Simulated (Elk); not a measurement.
## Bands of Dy

```xyz
2
Lattice="3.6406 0.0000 0.0000 -1.8203 3.1529 0.0000 0.0000 0.0000 5.5764" Properties=species:S:1:pos:R:3 pbc="T T T"
Dy    0.0000    2.1019    1.3941
Dy    1.8203    1.0510    4.1823
```

Atom numbers follow the list: Dy1, Dy2.

The cell is the one relaxed in the Materials Project (mp-88), not relaxed further here; entries there can be hypothetical.

Semilocal functionals without a Hubbard term describe localised f shells poorly; where the shell is localised, the real material differs.

Runs of this kind can end on a higher state of the open shell or of the magnetic order, so this needn't be the ground state of the method.

Spin–orbit coupling is left out, though it moves levels of the heavy atoms by tenths of an eV or more.

Computed with Elk 11.2.3 with local patches, DFT, PBE, all-electron APW+lo, Dirac cores, scalar-relativistic bands.

Sampling and basis: a Γ-centred 9×9×5 k mesh, Fermi–Dirac smearing of 0.0272 eV, R·Kmax = 8 on the mean sphere radius, lmax = 10, spin-polarised from start moments Dy1 up, Dy2 up, ending with a cell moment of 9.76 μB; no run of a second program bears this one out, and levels, gaps and moments can depend on Elk's basis and start.

Points in fractions of the reciprocal vectors of this cell: Γ (0, 0, 0), M (0.5, 0, 0), K (0.333, 0.333, 0), A (0, 0, 0.5), L (0.5, 0, 0.5), H (0.333, 0.333, 0.5). The path joins them by straight lines in the order Γ–M–K–Γ–A–L–H–A–L; legs that retrace an earlier one aren't tabulated. Energies are in eV from the Fermi level.

Problem. Is there a gap?

Solution. none: bands cross the Fermi level, a metal.

Problem. List the levels between -5 and 5 eV at the symmetry points.

Solution. 
Γ spin-up: -3.60, -3.54, -3.49, -3.42, -3.40, -3.38, -3.35, -3.33, -3.23, -3.22, -2.70, -2.58, -2.57, -2.54, -2.03, 1.37, 1.96, 1.96, 2.52, 2.73 (×2), 2.98, 2.99
Γ spin-down: -4.60, -1.56, -0.76, -0.64, -0.40, -0.32, -0.02, 0.03, 0.04, 0.09, 0.49, 0.59, 0.60, 0.70, 1.20, 1.21, 2.03, 2.64 (×2), 3.26, 3.47, 3.47, 3.84, 3.86
M spin-up: -3.61, -3.55, -3.52, -3.50, -3.43, -3.36, -3.34, -3.32, -3.29, -3.26, -2.60, -2.56, -2.42 (×2), -1.90, -1.29, -0.86, -0.01, 1.46, 1.71, 2.52
M spin-down: -1.31, -0.84, -0.69, -0.57, -0.42, -0.24, -0.21, 0.06, 0.08, 0.13, 0.18, 0.41, 0.52, 0.59, 0.72, 0.75, 1.02, 1.06, 2.19, 2.50, 3.16
K spin-up: -3.63, -3.59, -3.51, -3.46, -3.40, -3.37, -3.35, -3.33, -3.32, -3.28, -2.58, -2.57, -2.40, -2.39, -0.82, -0.77, -0.76, -0.33, 1.26, 1.27, 2.87
K spin-down: -0.64, -0.60, -0.52, -0.18, -0.17, -0.08, -0.07, 0.03, 0.07, 0.09, 0.15, 0.27, 0.47, 0.49, 0.57, 0.63, 0.99, 0.99, 2.03, 2.04, 3.45
A spin-up: -3.58, -3.57, -3.49, -3.48 (×2), -3.47, -3.34 (×3), -3.31, -3.23, -3.22, -2.68, -2.66, -2.52, -2.51, 1.21 (×2), 1.79, 1.80 (×2), 1.80
A spin-down: -2.94 (×2), -0.76, -0.75, -0.35, -0.34, 0.01 (×2), 0.03, 0.09, 0.55, 0.60, 0.68, 0.69, 1.21 (×2), 1.95 (×2), 2.48 (×2), 2.48, 2.49
L spin-up: -3.59 (×2), -3.51 (×2), -3.41 (×2), -3.35, -3.33, -3.28, -3.27, -2.61 (×2), -2.41, -2.40, -1.85, -1.85, 0.17 (×2), 1.70 (×2), 3.05 (×2)
L spin-down: -1.36 (×2), -0.67, -0.66, -0.23, -0.22, -0.01, 0.01, 0.10 (×2), 0.48, 0.50, 0.63, 0.63, 0.91, 0.91, 1.01, 1.02, 2.39 (×2), 3.89 (×2)
H spin-up: -3.62, -3.59, -3.50, -3.49, -3.39, -3.38, -3.37, -3.36, -3.32 (×2), -2.60, -2.59, -2.40 (×2), -0.50 (×2), -0.30 (×2), 0.60 (×2), 3.23 (×2)
H spin-down: -0.66, -0.64, -0.31, -0.30, -0.22 (×2), -0.17, -0.17, 0.35, 0.38, 0.44, 0.46, 0.53, 0.55, 0.64, 0.65, 1.05, 1.06, 1.36 (×2), 3.98 (×2)

Cost: the Elk run behind this (2 atoms in its input) took 4.7 min (wall time) on one thread of Arm Neoverse V1. Command: `OMP_NUM_THREADS=1 elk`. The host was shared, so the time is rough.
